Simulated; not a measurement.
# MgTe (Fm-3m): the band gap by level of theory

All numbers come from a PAW code. The values are computed, non-magnetic, and not measurements.

The cell is MgTe (Fm-3m) from a database of computed structures; cell and atoms were relaxed with r2SCAN. The symmetry is Fm-3m (No. 225, cubic); a = 5.951 Å in the conventional setting, 26.34 Å³ an atom. Mg is surrounded by 6 Te at 2.98 Å; Te is surrounded by 6 Mg at 2.98 Å.

Relaxed lattice by functional, symmetry kept:
```csv
functional,k mesh,a (Å),volume (Å³/atom)
PBE,6×6×6,5.977,26.69
r2SCAN,6×6×6,5.951,26.34
PBEsol,6×6×6,5.909,25.79
LDA,6×6×6,5.848,25.00
HSE06,4×4×4,5.946,26.27
```

Band edges at fixed r2SCAN geometry:

| level | k mesh | gap (eV) | kind | edges | least direct gap (eV) | rough cost |
| --- | --- | --- | --- | --- | --- | --- |
| LDA | 8×8×8 | 0.35 | indirect | K–Γ (0.81) → X | 1.99 | 3 core-seconds |
| PBE | 8×8×8 | 0.45 | indirect | K–Γ (0.80) → X | 2.18 | 5 core-seconds |
| PBE+SOC | 8×8×8 | 0.17 | indirect | Γ → X | 1.90 | 20 core-seconds |
| r2SCAN | 8×8×8 | 1.00 | indirect | K–Γ (0.81) → X | 2.85 | 9 core-seconds |
| r2SCANh | 6×6×6 | 1.43 | indirect | K–Γ (0.81) → X | 3.35 | 4 core-minutes |
| HSE06 | 6×6×6 | 1.07 | indirect | K–Γ (0.81) → X | 3.03 | 4 core-minutes |
| HSE06+SOC | 4×4×4 | 0.76 | indirect | Γ → X | 2.75 | 6 core-minutes |
| DDH-PBE0 | 6×6×6 | 1.00 | indirect | K–Γ (0.81) → X | 2.84 | 4 core-minutes |
| PBE0 | 6×6×6 | 1.71 | indirect | K–Γ (0.81) → X | 3.67 | 3 core-minutes |

PBE, PBE+SOC, HSE06+SOC: smearing of 0.02 eV; the others have fixed occupations.
Wave cutoffs: 420 eV, 500 eV (r2SCAN, r2SCANh).
Points off the special ones are mesh points or PBE's searched band edges, reused at the other levels. Set aside, since their points miss a band edge that the other levels read or their mesh is too coarse: LC-ωPBE.
Costs come from shared machines and give only the order; PBE's includes the band path. The runs had 2 threads of Arm Neoverse N1 (shared host).

The HSE06 gap is indirect, 1.07 eV (K–Γ (0.81 of the way from K) to X), below the direct gap of 3.03 eV at Γ. Spin-orbit coupling changes the PBE gap by -0.28 eV, to 0.17 eV; at Γ the threefold valence level splits into a fourfold and a twofold level 0.91 eV apart, the fourfold one on top.

r2SCAN covers 88 % of the step from PBE to HSE06, while HSE06 needs about 23 times r2SCAN's cost (on a coarser mesh). All these functionals give a gap of the same kind, indirect.

r2SCAN (ground state on 6×6×6): The clamped-ion dielectric constant comes out as 7.50 in all directions. Born charges, averaged over directions: Mg +2.67, Te -2.67 e. PBE (ground state on 6×6×6): ε∞: 8.87 in all directions. Born charges, averaged over directions: Mg +2.74, Te -2.74 e.

Only the levels marked +SOC include spin-orbit coupling.

The meshes of the hybrids are coarse, so their gaps aren't converged to the digits shown.
